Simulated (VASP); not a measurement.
Input of a VASP 6.6.1 run:

File INCAR:

```
PREC = Accurate
ENCUT = 520
EDIFF = 1E-6
ISMEAR = 0
SIGMA = 0.05
LREAL = F
LASPH = T
NELM = 100
ALGO = Normal
ISIF = 2
LWAVE = F
LCHARG = F
GGA = CA
NBANDS = 29
```

Contents of KPOINTS:

```
Automatic mesh
0
Gamma
  6 6 6
```

Contents of POSCAR:

```
CsCdF3
1.0
    4.4868106800      0.0000000000      0.0000000000
    0.0000000000      4.4868106800      0.0000000000
    0.0000000000      0.0000000000      4.4868106800
Cs Cd F
1 1 3
Direct
    0.0000000000      0.0000000000      0.0000000000
    0.5000000000      0.5000000000      0.5000000000
    0.0000000000      0.5000000000      0.5000000000
    0.5000000000      0.0000000000      0.5000000000
    0.5000000000      0.5000000000      0.0000000000
```

Potentials or basis: VASP PAW LDA potentials, release 64 (Cs_sv, Cd, F).

Run with:

```console
$ cat potpaw_LDA.64/Cs_sv/POTCAR potpaw_LDA.64/Cd/POTCAR potpaw_LDA.64/F/POTCAR > POTCAR
$ mpirun -np 1 vasp_std > vasp.out
```

What does it give for the pressure?

-4.1 GPa.

Predict the band gap on the k mesh.

3.06 eV, indirect (least direct gap 4.16 eV).

Caveat: spin-orbit coupling is left out, which moves the levels of the heavy elements. A k mesh can miss the band edges.

The LDA single point behind this (5 atoms in its input) needed 55 s of wall time on one MPI rank of AMD EPYC 7R13 (Zen 3). The host was shared with other jobs.
